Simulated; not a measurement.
Wanted: the native input for a run.

```
Task                                : band structure
Functional                          : r2SCAN
Potentials or basis                 : built-in PAW
Cutoff                              : 500 eV (not typed: the program's choice for these potentials)
k mesh                              : 7 × 7 × 7
Occupations                         : fermi-dirac, width 0.05 eV
Spin                                : no spin polarisation
Path                                : [["G", "X", "M", "G", "R", "X"], ["M", "R"]]
Points for each segment of the path : 14
```

Crystal: HfPbO3.

```xyz
5
Lattice="4.1555 0.0000 0.0000 0.0000 4.1555 0.0000 0.0000 0.0000 4.1555" Properties=species:S:1:pos:R:3 pbc="T T T"
Pb    0.0000    0.0000    0.0000
Hf    2.0777    2.0777    2.0777
O     2.0777    2.0777    0.0000
O     2.0777    0.0000    2.0777
O     0.0000    2.0777    2.0777
```

The cell comes from a database or a generator and needn't be the stable form of this composition.

The input as run:

input.yaml

```yaml
crystal:
  lattice:
    - [4.155481, 0.0, 0.0]
    - [0.0, 4.155481, 0.0]
    - [0.0, 0.0, 4.155481]
  atoms:
    - { symbol: Pb, position: [0.0, 0.0, 0.0] }
    - { symbol: Hf, position: [0.5, 0.5, 0.5] }
    - { symbol: O, position: [0.5, 0.5, 0.0] }
    - { symbol: O, position: [0.5, 0.0, 0.5] }
    - { symbol: O, position: [0.0, 0.5, 0.5] }
hamiltonian:
  xc: r2scan
  pseudopotentials: { kind: paw }
kpoints:
  mp_grid: { grid: [7, 7, 7] }
  band_path:
    path:
      - [[0.0, 0.0, 0.0], [0.0, 0.5, 0.0], [0.5, 0.5, 0.0], [0.0, 0.0, 0.0], [0.5, 0.5, 0.5], [0.0, 0.5, 0.0]]
      - [[0.5, 0.5, 0.0], [0.5, 0.5, 0.5]]
    npoints: 14
scf:
  occupations: { method: fermi_dirac, width: 0.05 }
  n_extra_bands: 12
output:
  forces: true
  stress: true
  eigenvalues: true
  fatbands: false
```

Potentials or basis: built-in PAW.

Launch:

```console
$ dft run input.yaml --threads 2 --pin off --max-ram 5632MiB --backend cpu --events-out ev --progress --plain --runs-dir out
```

It gave:

* Pressure: -2.9 GPa
* Band gap on the k mesh: 3.17 eV, indirect (least direct gap 3.25 eV)
* Band gap along the path: 2.88 eV, indirect (least direct gap 2.90 eV)

Caveat: the k mesh misses the band edges, so the gap on the mesh is wider than the one along the path; spin-orbit coupling is left out, which as a rule narrows the gap of such compounds by several tenths of an eV; the PAW data sets come from PBE, with cores solved anew for the run's functional, which leaves a small shift of forces and pressure.

Run time: 13 s on 2 threads of AMD EPYC 7R43 64-Core Processor (Zen 3), with other jobs on the host, peak memory 0.59 GiB.
